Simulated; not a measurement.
## EuMg2Sb2

**The experiment.** The Crystallography Open Database holds a cell as deposited of trigonal EuMg2Sb2 (space group P-3m1), temperature not stated (2002): a, c = 4.695, 7.724 Å, 29.49 Å³/atom.

Computed with an electronic-structure code (plane waves, PAW, 500 eV cutoff): r²SCAN, scalar-relativistic, collinear spin, Γ-centred 8×8×4 mesh, 0.05 eV Gaussian smearing. The datasets are the program's generated set soft_2.

```yaml
crystal:
  lattice:
    - [4.70456, 0.00000, 0.00000]
    - [-2.35228, 4.07426, 0.00000]
    - [0.00000, 0.00000, 7.71447]
  atoms:
    - { symbol: Eu, position: [0.00000, 0.00000, 0.00000] }
    - { symbol: Mg, position: [0.33333, 0.66667, 0.62987] }
    - { symbol: Mg, position: [0.66667, 0.33333, 0.37013] }
    - { symbol: Sb, position: [0.66667, 0.33333, 0.74711] }
    - { symbol: Sb, position: [0.33333, 0.66667, 0.25289] }
```

The chain of runs began from a cell as deposited in COD, expanded in volume.

Magnetic state: ferromagnetic, site spin moments Eu 6.93 μB.

The cell above was scaled in volume, and shape and atoms were relaxed at each volume within its symmetry. Energies are counted from the cell above.

```
V (Å³/atom)  ΔE (meV/atom)  P from the stress (GPa)
     28.391           6.09                     1.77
     28.982           1.35                     0.81
     29.574           0.00                    -0.06
     30.165           1.71                    -0.85
     30.757           6.19                    -1.57
     31.644          17.56                    -2.51
```

Do the energies and the pressures agree? Compare −ΔE/ΔV between neighbouring points (1 meV/Å³ = 0.1602 GPa) with the mean of their pressures.

```csv
interval (Å³/atom),−ΔE/ΔV (GPa),mean P (GPa)
28.39 to 28.98,1.3,1.3
28.98 to 29.57,0.4,0.4
29.57 to 30.17,-0.5,-0.5
30.17 to 30.76,-1.2,-1.2
30.76 to 31.64,-2.1,-2.0
```
They differ by 0.01 GPa at most.

What do the two routes give for V0, B0 and B0′?

A third-order Birch–Murnaghan fit of the energies: V0 = 29.53 Å³/atom, B0 = 42 GPa, B0′ = 3.9. A polynomial of P in ln V, with B = −dP/d ln V at P = 0: V0 = 29.53 Å³/atom, B0 = 42 GPa, B0′ = 3.9.

Gaps on the mesh from the smallest volume to the largest (eV): metal, metal, 0.05, 0.10, 0.14, 0.22.

B0·V0 = 41.7 GPa × 29.53 Å³ = 7.68 eV/atom sets the scale: near the minimum ΔE ≈ ½ B0 V0 x², with x = V/V0 − 1, and a pressure of 0.4 GPa squeezes the volume by about 1 %. At the ends of the curve: x = −3.9 % predicts 5.7 meV/atom and the run gives 6.1; x = +7.2 % predicts 19.7 meV/atom and the run gives 17.6. Compression costs more and expansion less than the parabola says, since the crystal stiffens as it shrinks; B0′ measures that.

**Against experiment.** r²SCAN gives 4.705, 7.714 Å and 29.57 Å³/atom, +0.3 % in volume (+0.1 % in length) from the database's cell. Agreement this close is partly luck: the calculation is for a static lattice, the crystal has zero-point motion and thermal expansion, roughly 1.0 to 2.5 % in volume at 300 K (room temperature assumed) by Grüneisen's rule, γ·3k_BT/(B0·V0) with γ of 1 to 2.5.

For elements this heavy, spin–orbit coupling would shift levels and gaps; it isn't included here. The run wasn't fully tested for a lower electronic state. Site moments are of spin, integrated over atomic spheres. Spin–orbit coupling shifts the heavy anion's p levels by more than this gap and may close it. No antiparallel order was tried.

Run times: 6 of the runs behind this (inputs of 5 atoms) needed 73 to 83 s of wall time each (median 78 s), on 4 threads of Arm Neoverse V2. Launch command: `dft run input.yaml --threads 4 --pin off --max-ram 7168MiB --backend cpu --events-out ev --progress --plain --runs-dir out`. The hosts were shared with other jobs. The program was a development build.
